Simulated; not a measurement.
Cell and atoms are relaxed with the symmetry kept. Start:

```
CELL_PARAMETERS angstrom
0.00000 4.87959 4.87959
4.87959 0.00000 4.87959
4.87959 4.87959 0.00000
ATOMIC_POSITIONS crystal
Cs 0.50000 0.50000 0.50000
Cs 0.75000 0.75000 0.75000
Bi 0.62500 0.12500 0.12500
Bi 0.12500 0.12500 0.12500
Bi 0.12500 0.12500 0.62500
Bi 0.12500 0.62500 0.12500
```

Method: DFT PBE, scalar-relativistic, plane waves, PAW.

Cutoff 420 eV; k points 6×6×6 on the computed 6-atom cell (Γ-centred); Gaussian smearing, width 0.10 eV; no spin polarisation.

**Question.** What does it relax to?

**Answer.** The volume rises by 0.70 Å³/atom to 39.43 Å³/atom, and the energy falls by 1.1 meV/atom. Final structure:
```
Cs Bi
1.0
     0.00000    4.90899    4.90899
     4.90899    0.00000    4.90899
     4.90899    4.90899    0.00000
Cs Bi
2 4
Direct
  0.50000 0.50000 0.50000
  0.75000 0.75000 0.75000
  0.62500 0.12500 0.12500
  0.12500 0.12500 0.12500
  0.12500 0.12500 0.62500
  0.12500 0.62500 0.12500
```

Spin–orbit coupling is left out, which can shift energies with elements as heavy as these.

Cost: 1 run of about 0.52 core-minutes, on AMD EPYC 7B13 (Zen 3) (shared hosts).